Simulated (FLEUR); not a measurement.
The system is LuN.

```
CELL_PARAMETERS angstrom
0.00000 2.38300 2.38300
2.38300 0.00000 2.38300
2.38300 2.38300 0.00000
ATOMIC_POSITIONS crystal
Lu 0.00000 0.00000 0.00000
N 0.50000 0.50000 0.50000
```

```yaml
Program: FLEUR MaX-R8.1 (later development tree)
Task: single point
Functional: PBE
Potentials_or_basis: all-electron
Basis: FLAPW
Kmax: 4.65 1/bohr
k_mesh: 10 × 10 × 10
Occupations: fermi-dirac, width 0.05 eV
Spin: no spin polarisation
Gmax: 14.4 1/bohr
Muffin-tin_radii: Lu 2.5, N 1.55 bohr
lmax: Lu 10, N 8
lnonsphr: Lu 10, N 8
Local_orbitals_a_species: Lu 4, N 3
Max_iterations: 60
Mixing_factor: 0.05
Mixer: Anderson
Mixer_history: 15
```

On this cell: largest force zero by symmetry; band gap on the k mesh none (metal or under the smearing width).

The same run follows on a disturbed copy (atoms moved at random, drawn with an rms of 0.05 Å):

```xyz
2
Lattice="0.0000 2.3830 2.3830 2.3830 0.0000 2.3830 2.3830 2.3830 0.0000" Properties=species:S:1:pos:R:3 pbc="T T T"
Lu   -0.0014   -0.0113   -0.0440
N     2.3729    2.3658    2.4205
```

Q: What does the disturbed cell give?

A: The energy (extrapolated to zero smearing) moves by +3.8 meV/atom; largest force 0.209 eV/Å; band gap on the k mesh none (metal or under the smearing width).

Forces on the atoms (eV/Å):
```
Lu  -0.018 -0.013  0.208
N    0.018  0.012 -0.206
```

Run times: of two timed runs behind this (PBE single point; inputs of 2 atoms), the shorter took 47 s of wall time and the longer 20 min, on one thread of Intel Xeon 6975P-C (Granite Rapids). Launch command: `inpgen -f crystal.txt -profile fastHighL; fleur_MPI`. The hosts were shared, so the times are rough.
